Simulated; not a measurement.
Here is a calculation.

Contents of input.yaml:

```yaml
crystal:
  lattice:
    - [3.196, 0.0, 0.0]
    - [0.0, 3.196, 0.0]
    - [0.0, 0.0, 3.196]
  atoms:
    - { symbol: In, position: [0.5, 0.5, 0.5] }
    - { symbol: Rh, position: [0.0, 0.0, 0.0] }
hamiltonian:
  xc: pbesol
  pseudopotentials: { kind: paw_fr }
magnetization:
  noncollinear: true
  spin_orbit: true
kpoints:
  mp_grid: { grid: [6, 6, 6] }
  band_path:
    path:
      - [[0.0, 0.0, 0.0], [0.0, 0.5, 0.0], [0.5, 0.5, 0.0], [0.0, 0.0, 0.0], [0.5, 0.5, 0.5], [0.0, 0.5, 0.0]]
      - [[0.5, 0.5, 0.0], [0.5, 0.5, 0.5]]
    npoints: 14
scf:
  occupations: { method: fermi_dirac, width: 0.05 }
  n_extra_bands: 6
output:
  forces: true
  stress: true
  eigenvalues: true
  fatbands: true
```

Potentials or basis: built-in PAW.

Run with:

```sh
$ dft run input.yaml --threads 2 --pin off --max-ram 5632MiB --backend cpu --events-out ev --progress --plain --runs-dir out
```

**Question.** Predict the pressure.

**Answer.** -1.2 GPa.

**Question.** Predict the band gap on the k mesh.

**Answer.** None (metal or under the smearing width).

Levels at the corners of the path, in eV from the Fermi level:
| point | band 28 | band 29 | band 30 | band 31 | band 32 | band 33 |
| --- | --- | --- | --- | --- | --- | --- |
| Γ | -1.26 | -1.00 | -1.00 | 4.08 | 4.08 | 4.88 |
| X | -2.49 | -1.28 | -1.28 | 0.09 | 0.09 | 10.21 |
| M | -1.79 | -1.69 | -1.69 | -0.48 | -0.48 | 3.00 |
| Γ | -1.26 | -1.00 | -1.00 | 4.08 | 4.08 | 4.88 |
| R | -0.42 | 0.34 | 0.34 | 4.08 | 4.08 | 4.46 |
| X | -2.49 | -1.28 | -1.28 | 0.09 | 0.09 | 10.21 |
| M | -1.79 | -1.69 | -1.69 | -0.48 | -0.48 | 3.00 |
| R | -0.42 | 0.34 | 0.34 | 4.08 | 4.08 | 4.46 |

Caveat: the PAW data sets come from PBE, with cores solved anew for the run's functional, which leaves a small shift of forces and pressure.

The PBEsol band structure with spin-orbit coupling behind this (2 atoms in its input) took 20 s of wall time on 2 threads of Intel Xeon at 2.5 GHz (Skylake/Cascade Lake), with a peak memory of 0.47 GiB. The host was shared with other jobs. The program was a development build.
